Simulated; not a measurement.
# Na4FeO3: the cost of one run

Computed with an electronic-structure code (DFT at more than one level, as each input shows, unless a step's input says otherwise).

## 1. The system as given

Symmetry: Cc, No. 9, monoclinic system. The conventional cell has a = 10.831 Å, b = 5.746 Å, c = 8.181 Å, α = 90.00°, β = 113.97°, γ = 90.00°. Na (site symmetry 1) is surrounded by 3 O at 2.20 to 2.27 Å. Around Na (site symmetry 1) lie 4 O at 2.28 to 2.55 Å. Na (site symmetry 1) has 4 O at 2.34 to 2.55 Å as nearest neighbours. Na (site symmetry 1) has 4 O at 2.30 to 2.37 Å as nearest neighbours. Fe (site symmetry 1) is surrounded by 3 O at 1.86 to 1.88 Å. O (site symmetry 1) is surrounded by 1 Fe at 1.87 Å and 5 Na at 2.20 to 2.55 Å. Around O (site symmetry 1) lie 1 Fe at 1.88 Å and 5 Na at 2.27 to 2.41 Å. O (site symmetry 1) is surrounded by 1 Fe at 1.86 Å and 5 Na at 2.27 to 2.55 Å.

Coordinates:

```xyz
16
Lattice="5.4153 -2.8730 0.0000 5.4153 2.8730 0.0000 -3.3238 0.0000 7.4758" Properties=species:S:1:pos:R:3 pbc="T T T"
Na    3.4663    1.9202    7.0966
Na    4.0444   -1.9775    0.2341
Na    5.1282   -1.9202    3.3587
Na    0.5192    1.2047    6.3483
Na    2.1811   -1.2047    2.6103
Na    7.2187   -0.9211    0.9745
Na    2.3825    1.9775    3.9720
Na    5.5568    0.9211    4.7124
Fe    2.7225   -0.8573    5.5748
Fe    4.3844    0.8573    1.8369
O     7.4929    0.3023    5.9338
O     1.4015    0.0042    4.5467
O     3.0634   -0.0042    0.8088
O     9.1548   -0.3023    2.1959
O     5.8921    0.0625    2.5698
O     4.2302   -0.0625    6.3077
```

## 2. A run

The input, input.yaml:

```yaml
crystal:
  lattice:
    - [5.4153238926, -2.8729808111, 0.0]
    - [5.4153238926, 2.8729808111, 0.0]
    - [-3.3237879317, 0.0, 7.4758257865]
  atoms:
    - { symbol: Na, position: [0.27717848, 0.94554867, 0.94927889] }
    - { symbol: Na, position: [0.72719786, 0.03887314, 0.03131838] }
    - { symbol: Na, position: [0.94554867, 0.27717848, 0.44927889] }
    - { symbol: Na, position: [0.09888455, 0.51819524, 0.84917106] }
    - { symbol: Na, position: [0.51819524, 0.09888455, 0.34917106] }
    - { symbol: Na, position: [0.86682297, 0.54620113, 0.13035789] }
    - { symbol: Na, position: [0.03887314, 0.72719786, 0.53131838] }
    - { symbol: Na, position: [0.54620113, 0.86682297, 0.63035789] }
    - { symbol: Fe, position: [0.62941619, 0.33101834, 0.74570905], spin: 4.0 }
    - { symbol: Fe, position: [0.33101834, 0.62941619, 0.24570905], spin: 4.0 }
    - { symbol: O, position: [0.88279672, 0.98802279, 0.79373018] }
    - { symbol: O, position: [0.31531644, 0.31677267, 0.60818532] }
    - { symbol: O, position: [0.31677267, 0.31531644, 0.10818532] }
    - { symbol: O, position: [0.98802279, 0.88279672, 0.29373018] }
    - { symbol: O, position: [0.63863452, 0.66039285, 0.34374165] }
    - { symbol: O, position: [0.66039285, 0.63863452, 0.84374165] }
magnetization:
  spin_polarized: true
kpoints:
  mp_grid: { grid: [4, 4, 3] }
scf:
  occupations: { method: fermi_dirac, width: 0.02 }
hamiltonian:
  xc: pbe
  pseudopotentials: { kind: paw }
output:
  forces: true
  stress: true
  populations: true
  efg:
    quadrupole_moments_barn: { Na: 0.104, Fe: 0.16, O: -0.02558 }
    contact_densities: true
```

Started as:

```sh
> dft run input.yaml --threads 1 --pin off --max-ram 3072MiB --backend cpu --events-out ev --progress --plain --runs-dir out
```

**Question.** How long does this run take on 1 thread of Arm Neoverse V2, shared host, and how much memory does it need?

About 2 min, with a peak of 0.84 GiB.
